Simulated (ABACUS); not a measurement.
# CdTe (F-43m) in ABACUS: notebook, part 2 of 3

ABACUS 3.10.1. The steps go on from the part before.

## (3) Single point, HSE-type (share 0.25, screening 0.11/bohr)

File INPUT:

```
INPUT_PARAMETERS
suffix              CdTe
calculation         scf
basis_type          lcao
pseudo_dir          ./
orbital_dir         ./
symmetry            1
dft_functional      hse
ecutwfc             103
pseudo_rcut         7
nspin               1
nbands              22
ks_solver           genelpa
smearing_method     fd
smearing_sigma      0.00367493
scf_thr             1e-07
scf_nmax            100
mixing_type         broyden
mixing_beta         0.7
exx_hybrid_alpha    0.25
exx_hse_omega       0.11
exx_separate_loop   1
scf_ene_thr         1e-05
exx_pca_threshold   0.001
out_mul             1
out_chg             1
out_pot             2
out_elf             1
```

File STRU:

```
ATOMIC_SPECIES
Te 127.6000 Te_ONCV_PBE-1.2.upf
Cd 112.4140 Cd_ONCV_PBE-1.2.upf

NUMERICAL_ORBITAL
Te_confined-atom_8au_2s2p2d.orb
Cd_confined-atom_7au_3s2p2d1f.orb

LATTICE_CONSTANT
1.8897261246

LATTICE_VECTORS
0.0000000000 3.2050000000 3.2050000000
3.2050000000 0.0000000000 3.2050000000
3.2050000000 3.2050000000 0.0000000000

ATOMIC_POSITIONS
Direct

Te
0.0
1
0.7500000000 0.7500000000 0.7500000000 1 1 1

Cd
0.0
1
0.0000000000 0.0000000000 0.0000000000 1 1 1
```

File KPT:

```
K_POINTS
0
Gamma
3 3 3 0 0 0
```

Potentials or basis: SG15 ONCV 1.2 PBE, DZP LCAO (the cutoffs set its grid).

Started as:

```sh
$ OMP_NUM_THREADS=8 abacus > log
```

running log:

```text
ABACUS v3.10.1

               Atomic-orbital Based Ab-initio Computation at UStc

 ------------------------------------------------------------------------------------

 READING GENERAL INFORMATION
                           global_out_dir = OUT.CdTe/
                           global_in_card = INPUT
                               pseudo_dir = ./
                              orbital_dir = ./
                                    DSIZE = 1
                                    GSIZE = 1

 READING UNITCELL INFORMATION
                                    ntype = 2
                  lattice constant (Bohr) = 1.88973
              lattice constant (Angstrom) = 1

 READING ATOM TYPE 1
                               atom label = Te
                      L=0, number of zeta = 2
                      L=1, number of zeta = 2
                      L=2, number of zeta = 2
             number of atom for this type = 1

 READING ATOM TYPE 2
                               atom label = Cd
                      L=0, number of zeta = 3
                      L=1, number of zeta = 2
                      L=2, number of zeta = 2
                      L=3, number of zeta = 1
             number of atom for this type = 1

                        TOTAL ATOM NUMBER = 2
DIRECT COORDINATES
    atom                   x                   y                   z     mag                  vx                  vy                  vz
taud_Te1            0.7500000000        0.7500000000        0.7500000000  0.0000        0.0000000000        0.0000000000        0.0000000000
taud_Cd1            0.0000000000        0.0000000000        0.0000000000  0.0000        0.0000000000        0.0000000000        0.0000000000

                          Volume (Bohr^3) = 444.335
                             Volume (A^3) = 65.8436

 Lattice vectors: (Cartesian coordinate: in unit of a_0)
                   +0              +3.205              +3.205
               +3.205                  +0              +3.205
               +3.205              +3.205                  +0
 Reciprocal vectors: (Cartesian coordinate: in unit of 2 pi/a_0)
            -0.156006           +0.156006           +0.156006
            +0.156006           -0.156006           +0.156006
            +0.156006           +0.156006           -0.156006
 The esolver type has been set to : ksdft_lcao

                PAO radial cut off (Bohr) = 7

 Read in pseudopotential file is Te_ONCV_PBE-1.2.upf
                     pseudopotential type = NC
          exchange-correlation functional = PBE
                 nonlocal core correction = 0
                        valence electrons = 16
                                     lmax = 2
                           number of zeta = 0
                     number of projectors = 6
                           L of projector = 0
                           L of projector = 0
                           L of projector = 1
                           L of projector = 1
                           L of projector = 2
                           L of projector = 2
 XC functional updated to : hse
          exchange-correlation functional = HSE
                PAO radial cut off (Bohr) = 7

 Read in pseudopotential file is Cd_ONCV_PBE-1.2.upf
                     pseudopotential type = NC
          exchange-correlation functional = PBE
                 nonlocal core correction = 0
                        valence electrons = 20
                                     lmax = 2
                           number of zeta = 0
                     number of projectors = 6
                           L of projector = 0
                           L of projector = 0
                           L of projector = 1
                           L of projector = 1
                           L of projector = 2
                           L of projector = 2
 XC functional updated to : hse
          exchange-correlation functional = HSE
     initial pseudo atomic orbital number = 0

 SETUP THE ELECTRONS NUMBER
            electron number of element Te = 16
      total electron number of element Te = 16
[... 76 lines left out ...]
                                       S4 = 6
                                       S6 = 0
                              POINT GROUP = T_d
                                       C2 = 3
                                       C3 = 8
                                       C4 = 0
                                       C6 = 0
                                       S1 = 6
                                       S3 = 0
                                       S4 = 6
                                       S6 = 0
               POINT GROUP IN SPACE GROUP = T_d

 SETUP K-POINTS
                                    nspin = 1
                   Input type of k points = Monkhorst-Pack(Gamma)
                                   nkstot = 27
                       right hand lattice = 1
(for reciprocal lattice: )
                             BRAVAIS TYPE = 2
                     BRAVAIS LATTICE NAME = 02. Cubic I (body-centered)
                                    ibrav = 2
                       right hand lattice = 1
(for k-lattice: )
                             BRAVAIS TYPE = 2
                     BRAVAIS LATTICE NAME = 02. Cubic I (body-centered)
                                    ibrav = 2
                       right hand lattice = 1
                        ROTATION MATRICES = 48
                               nkstot_ibz = 4
K-POINTS REDUCTION ACCORDING TO SYMMETRY
     IBZ    DIRECT_X    DIRECT_Y    DIRECT_Z  WEIGHT  ibz2bz
       1  0.00000000  0.00000000  0.00000000  0.0370       0
       2  0.33333333  0.33333333  0.33333333  0.2963       1
       3  0.33333333  0.33333333  0.00000000  0.2222       4
       4 -0.33333333  0.33333333  0.33333333  0.4444       5

                               nkstot now = 4
[... K-POINTS DIRECT COORDINATES: 4 rows ...]

           k-point number in this process = 4
       minimum distributed K point number = 4
[... stars of the k points ...]

[... K-POINTS CARTESIAN COORDINATES: 4 rows ...]

[... K-POINTS DIRECT COORDINATES: 4 rows ...]

 SETUP PLANE WAVES FOR WAVE FUNCTIONS
     energy cutoff for wavefunc (unit:Ry) = 103
              fft grid for wave functions = [ 60, 60, 60 ]
                    number of plane waves = 9305
                         number of sticks = 583

 PARALLEL PW FOR WAVE FUNCTIONS
     PROC   COLUMNS(POT)             PW
        1            583           9305
 --------------- sum -------------------
        1            583           9305

 SET NONLOCAL PSEUDOPOTENTIAL PROJECTORS
 SET NONLOCAL PSEUDOPOTENTIAL PROJECTORS
 max number of nonlocal projetors among all species is 6

 Auxiliary basis functions
		Te		5 s		4 p		5 d		3 f		3 g
		Cd		6 s		5 p		5 d		4 f		3 g		2 h		1 i

 -------------------------------------------
 SELF-CONSISTENT
 -------------------------------------------

 SETUP SEARCHING RADIUS FOR PROGRAM TO SEARCH ADJACENT ATOMS
                  longest orb rcut (Bohr) = 8
   longest nonlocal projector rcut (Bohr) = 3.2
                     search radius (Bohr) = 22.4
              searching radius is (Bohr)) = 22.4
         searching radius unit is (Bohr)) = 1.89
                         PeriodicBoundary = 1
                        Radius(unit:lat0) = 11.9
                                   glayer = [ 5, 5, 5 ]
                             glayer_minus = [ 4, 4, 4 ]

Find the coordinate range of the input atom(unit:lat0).
                                  min_tau = [ -25.6, -25.6, -25.6 ]
                                  max_tau = [ 30.4, 30.4, 30.4 ]
                                BoxNumber = [ 9, 9, 9 ]

 SETUP EXTENDED REAL SPACE GRID FOR GRID INTEGRATION
                          real space grid = [ 60, 60, 60 ]
                 big cell numbers in grid = [ 15, 15, 15 ]
             meshcell numbers in big cell = [ 4, 4, 4 ]
                        extended fft grid = [ 18, 18, 18 ]
                dimension of extened grid = [ 52, 52, 52 ]
                            UnitCellTotal = 125
              Atom number in sub-FFT-grid = 2
    Local orbitals number in sub-FFT-grid = 44
                                ParaV.nnr = 142648
                                 init_chg = atomic

 LCAO ALGORITHM --------------- ION=   1  ELEC=   1--------------------------------
 DeltaE_womix = -6581.75 eV

 Density error is 0.030167003545
----------------------------------------------------------
     Energy           Rydberg                 eV
----------------------------------------------------------
 E_KohnSham     -485.6635219189      -6607.7912088446
 E_Harris       -487.6616564759      -6634.9772241913
 E_Fermi        0.6992442368         9.5137059141
----------------------------------------------------------
[... 475 lines left out ...]
----------------------------------------------------------
 E_KohnSham     -485.0075132902      -6598.8657535572
 E_KS(sigma->0) -485.0075132901      -6598.8657535556
 E_Harris       -485.0075123385      -6598.8657406086
 E_band         -58.8515687830       -800.7166716875
 E_one_elec     -303.8705666596      -4134.3711610587
 E_Hartree      155.2159378581       2111.8211752836
 E_xc           -36.6777307196       -499.0261274958
 E_Ewald        -290.6684183819      -3954.7467186424
 E_entropy(-TS) -0.0000000002        -0.0000000032
 E_descf        0.0000000000         0.0000000000
 E_exx          -9.0067353870        -122.5429216408
 E_Fermi        0.6894763841         9.3808074605
----------------------------------------------------------

 charge density convergence is achieved
 final etot is -6598.8657536 eV
 EFERMI = 9.3808074605 eV
The vacuum level is 12.27927513 eV

 STATE ENERGY(eV) AND OCCUPATIONS    NSPIN == 1
 1/4 kpoint (Cartesian) = 0.0000 0.0000 0.0000 (7799 pws)
       1       -98.8092      0.0740741
       2       -58.2247      0.0740741
       3       -58.2247      0.0740741
       4       -58.2247      0.0740741
       5       -27.6687      0.0740741
       6       -27.6687      0.0740741
[... 86 lines left out ...]
      21        16.7051    2.14371e-64
      22        16.7912    3.82559e-65

 --------------------------------------------
 !FINAL_ETOT_IS -6598.865753557173 eV
 --------------------------------------------
```

Results:

- Free energy: -6598.8658 eV
- Band gap on the k mesh: 1.82 eV, direct
- Mulliken charges: Te -0.52; Cd +0.52 e

Levels at points of the mesh, in eV from the valence-band top:
```
           k point  band 15  band 16  band 17  band 18  band 19  band 20  band 21  band 22
(0.00, 0.00, 0.00)    -9.11     0.00     0.00     0.00     1.82     5.76     5.76     5.76
```

Caveat: the k mesh is coarse (spacing up to 0.57 Å⁻¹), so the values aren't converged, least of all with exact exchange; the atomic orbitals were generated for these runs and aren't a published set; gaps of hybrids in this basis differ from plane-wave ones by up to 0.1 eV; Mulliken charges move with the basis; spin-orbit coupling is left out, which moves the levels of the heavy elements; the basis of atomic orbitals isn't converged, which shifts pressures, moduli and gaps.

## (4) Single point, HSE-type (share 0.4, screening 0.11/bohr)

Edit INPUT of step 3 so:

```diff
@@ -19,3 +19,3 @@
 mixing_beta         0.7
-exx_hybrid_alpha    0.25
+exx_hybrid_alpha    0.4
 exx_hse_omega       0.11
@@ -25,4 +25 @@
 out_mul             1
-out_chg             1
-out_pot             2
-out_elf             1
```

STRU is that of step 3.

KPT is that of step 3.

Potentials or basis: SG15 ONCV 1.2 PBE, DZP LCAO (the cutoffs set its grid).

Started as:

```sh
$ OMP_NUM_THREADS=8 abacus > log
```

running log:

```text
ABACUS v3.10.1

               Atomic-orbital Based Ab-initio Computation at UStc

 ------------------------------------------------------------------------------------

 READING GENERAL INFORMATION
                           global_out_dir = OUT.CdTe/
                           global_in_card = INPUT
                               pseudo_dir = ./
                              orbital_dir = ./
                                    DSIZE = 1
                                    GSIZE = 1

 READING UNITCELL INFORMATION
                                    ntype = 2
                  lattice constant (Bohr) = 1.88973
              lattice constant (Angstrom) = 1

 READING ATOM TYPE 1
                               atom label = Te
                      L=0, number of zeta = 2
                      L=1, number of zeta = 2
                      L=2, number of zeta = 2
             number of atom for this type = 1

 READING ATOM TYPE 2
                               atom label = Cd
                      L=0, number of zeta = 3
                      L=1, number of zeta = 2
                      L=2, number of zeta = 2
                      L=3, number of zeta = 1
             number of atom for this type = 1

                        TOTAL ATOM NUMBER = 2
DIRECT COORDINATES
    atom                   x                   y                   z     mag                  vx                  vy                  vz
taud_Te1            0.7500000000        0.7500000000        0.7500000000  0.0000        0.0000000000        0.0000000000        0.0000000000
taud_Cd1            0.0000000000        0.0000000000        0.0000000000  0.0000        0.0000000000        0.0000000000        0.0000000000

                          Volume (Bohr^3) = 444.335
                             Volume (A^3) = 65.8436

 Lattice vectors: (Cartesian coordinate: in unit of a_0)
                   +0              +3.205              +3.205
               +3.205                  +0              +3.205
               +3.205              +3.205                  +0
 Reciprocal vectors: (Cartesian coordinate: in unit of 2 pi/a_0)
            -0.156006           +0.156006           +0.156006
            +0.156006           -0.156006           +0.156006
            +0.156006           +0.156006           -0.156006
 The esolver type has been set to : ksdft_lcao

                PAO radial cut off (Bohr) = 7

 Read in pseudopotential file is Te_ONCV_PBE-1.2.upf
                     pseudopotential type = NC
          exchange-correlation functional = PBE
                 nonlocal core correction = 0
                        valence electrons = 16
[... 169 lines left out ...]

 SET NONLOCAL PSEUDOPOTENTIAL PROJECTORS
 SET NONLOCAL PSEUDOPOTENTIAL PROJECTORS
 max number of nonlocal projetors among all species is 6

 Auxiliary basis functions
		Te		5 s		4 p		5 d		3 f		3 g
		Cd		6 s		5 p		5 d		4 f		3 g		2 h		1 i

 -------------------------------------------
 SELF-CONSISTENT
 -------------------------------------------

 SETUP SEARCHING RADIUS FOR PROGRAM TO SEARCH ADJACENT ATOMS
                  longest orb rcut (Bohr) = 8
   longest nonlocal projector rcut (Bohr) = 3.2
                     search radius (Bohr) = 22.4
              searching radius is (Bohr)) = 22.4
         searching radius unit is (Bohr)) = 1.89
                         PeriodicBoundary = 1
                        Radius(unit:lat0) = 11.9
                                   glayer = [ 5, 5, 5 ]
                             glayer_minus = [ 4, 4, 4 ]

Find the coordinate range of the input atom(unit:lat0).
                                  min_tau = [ -25.6, -25.6, -25.6 ]
                                  max_tau = [ 30.4, 30.4, 30.4 ]
                                BoxNumber = [ 9, 9, 9 ]

 SETUP EXTENDED REAL SPACE GRID FOR GRID INTEGRATION
                          real space grid = [ 60, 60, 60 ]
                 big cell numbers in grid = [ 15, 15, 15 ]
             meshcell numbers in big cell = [ 4, 4, 4 ]
                        extended fft grid = [ 18, 18, 18 ]
                dimension of extened grid = [ 52, 52, 52 ]
                            UnitCellTotal = 125
              Atom number in sub-FFT-grid = 2
    Local orbitals number in sub-FFT-grid = 44
                                ParaV.nnr = 142648
                                 init_chg = atomic

 LCAO ALGORITHM --------------- ION=   1  ELEC=   1--------------------------------
 DeltaE_womix = -6581.75 eV

 Density error is 0.030167003545
----------------------------------------------------------
     Energy           Rydberg                 eV
----------------------------------------------------------
 E_KohnSham     -485.6635219189      -6607.7912088446
 E_Harris       -487.6616564759      -6634.9772241913
 E_Fermi        0.6992442368         9.5137059141
----------------------------------------------------------
[... 568 lines left out ...]
----------------------------------------------------------
 E_KohnSham     -484.6100289288      -6593.4577013763
 E_KS(sigma->0) -484.6100289288      -6593.4577013763
 E_Harris       -484.6100278800      -6593.4576871062
 E_band         -61.8052655609       -840.9037780316
 E_one_elec     -303.9350679470      -4135.2487460967
 E_Hartree      155.3073110062       2113.0643707431
 E_xc           -30.8837589918       -420.1950979470
 E_Ewald        -290.6684183819      -3954.7467186424
 E_entropy(-TS) -0.0000000000        -0.0000000000
 E_descf        0.0000000000         0.0000000000
 E_exx          -14.4300946143       -196.3315094332
 E_Fermi        0.6747692157         9.1807061684
----------------------------------------------------------

 charge density convergence is achieved
 final etot is -6593.4577014 eV
 EFERMI = 9.1807061684 eV

 STATE ENERGY(eV) AND OCCUPATIONS    NSPIN == 1
 1/4 kpoint (Cartesian) = 0.0000 0.0000 0.0000 (7799 pws)
       1       -102.160      0.0740741
       2       -60.6124      0.0740741
       3       -60.6124      0.0740741
       4       -60.6124      0.0740741
       5       -28.1064      0.0740741
       6       -28.1064      0.0740741
[... 86 lines left out ...]
      21        16.9990    1.09744e-68
      22        17.0316    5.70810e-69

 --------------------------------------------
 !FINAL_ETOT_IS -6593.457701376255 eV
 --------------------------------------------
```

stdout:

```text
ABACUS v3.10.1

               Atomic-orbital Based Ab-initio Computation at UStc

 dft_functional readin is: hse
 dft_functional in pseudopot file is: PBE
 Please make sure this is what you need
 dft_functional readin is: hse
[... 79 lines left out ...]
 GE4     -6.59345770e+03  -1.08802670e-07   8.1328e-07
 GE5     -6.59345770e+03   1.69529597e-07   2.0702e-07
 GE6     -6.59345770e+03   3.03727445e-08   2.9713e-08
EDIFF/eV (outer loop): 2.42993503e-05
 Updating EXX and rerun SCF
 ITER       ETOT/eV          EDIFF/eV         DRHO
 GE1     -6.59345770e+03   0.00000000e+00   1.8671e-05
 GE2     -6.59345770e+03  -8.18426052e-07   3.2448e-06
 GE3     -6.59345770e+03   6.66222036e-07   6.5715e-07
 GE4     -6.59345770e+03   2.87099466e-07   1.8505e-07
 GE5     -6.59345770e+03  -2.91283529e-07   5.1921e-08
EDIFF/eV (outer loop): 1.28903345e-06
```

mulliken.txt:

```text
 0
CALCULATE THE MULLIkEN ANALYSIS FOR EACH ATOM
 Total charge:	36
Decomposed Mulliken populations
0                             Zeta of Te              Spin 1
s                                      0              1.8316
[... 60 lines left out ...]
SUM OVER M+Zeta                                      10.1217

fz^3                                   0              0.0041
fxz^2                                  0              0.0046
fyz^2                                  0              0.0045
fzx^2-zy^2                             0              0.0039
fxyz                                   0              0.0054
fx^3-3*xy^2                            0              0.0041
f3yx^2-y^3                             0              0.0046
SUM OVER M                                            0.0311
SUM OVER M+Zeta                                       0.0311

SUM OVER M+Zeta+L                                    19.4288

Total Charge on atom:                 Cd             19.4288
```

Hardware: 8 threads of Intel Xeon Platinum 8488C (Sapphire Rapids), shared host.

What came out:

| Quantity | Value |
| --- | --- |
| Free energy | -6593.4577 eV |
| Band gap on the k mesh | 2.46 eV, direct |
| Mulliken charges | Te -0.57; Cd +0.57 e |

Caveat: the k mesh is coarse (spacing up to 0.57 Å⁻¹), so the values aren't converged, least of all with exact exchange; the atomic orbitals were generated for these runs and aren't a published set; gaps of hybrids in this basis differ from plane-wave ones by up to 0.1 eV; Mulliken charges move with the basis; spin-orbit coupling is left out, which moves the levels of the heavy elements; the basis of atomic orbitals isn't converged, which shifts pressures, moduli and gaps.

(Part 2 of 3 ends here.)
